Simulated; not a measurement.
Field gradients of Be2GeO4 from run to run

Cell of run 1: a computed structure from the Materials Project (it need not be an observed phase), taken as it stands.

Space group R-3:H (No. 148); a = 12.7621, c = 8.4426 Å, γ = 120.00°.

```csv
site,Wyckoff,site symmetry,x,y,z
Be1,18f,1,0.1245,0.4730,0.5827
Be3,18f,1,0.0197,0.2141,0.5852
Ge,18f,1,0.0182,0.2127,0.2504
O19,18f,1,0.7865,0.2433,0.4080
O20,18f,1,0.0074,0.3356,0.5836
O23,18f,1,0.0949,0.2139,0.4252
O24,18f,1,0.0809,0.2059,0.7501
```

One atom of each set is listed; the run and its k-mesh use a cell of 42 atoms with edges of 7.89, 7.89, 7.89 Å.

All runs are DFT with the program (plane waves and PAW, scalar-relativistic unless spin–orbit coupling is named, Γ-centred meshes, Fermi–Dirac smearing where given) in this cell.

Run 1: PBE, atoms as given; 420 eV, 3×3×3 k-points, smearing 0.02 eV.
Run 2: r2SCAN, atoms as given; 500 eV, 3×3×3 k-points, smearing 0.02 eV.
Run 3: PBE, atoms as given; 550 eV, 3×3×3 k-points, smearing 0.02 eV.

```
run  Ge V_zz (η)  O19 V_zz (η)  O23 V_zz (η)  O24 V_zz (η)
  1  2.47 (0.60)   9.36 (0.93)   9.26 (0.89)   8.71 (0.91)
  2  2.48 (0.56)   9.43 (0.89)   9.34 (0.85)   8.70 (0.87)
  3            ?             ?             ?             ?
```

V_zz in 10²¹ V/m²; 4 of the 7 sets of like atoms are followed.

Question: Estimate the row of run 3.

Answer: Ge: 2.47 (0.59); O19: 9.39 (0.93); O23: 9.29 (0.89); O24: 8.74 (0.91). It lies nearest to run 1, from whose tensors on these sites it differs by 0.03 at most (largest principal value of the difference, on O23). Taken one at a time, the functional (r2SCAN with its higher cutoff) moves the tensors on these sites by up to 0.20 (largest principal value of the change, on O19), the cutoff by 0.03 (O23).

In runs 1, 3 the atoms aren't at the calculated equilibrium (largest force 0.38, 0.38 eV/Å). The cell isn't the equilibrium one in runs 1, 3 (calculated pressure 6, 6 GPa), and the entry's cell may itself be off.

Timing: 3 timed runs behind this (inputs of 42 atoms) took 48 to 88 s of wall time each, on one thread of Arm Neoverse V2. Launch command: `dft run input.yaml --threads 1 --pin off --max-ram 2560MiB --backend cpu --events-out ev --progress --plain --runs-dir out`. The hosts were shared with other jobs. The program was a development build.
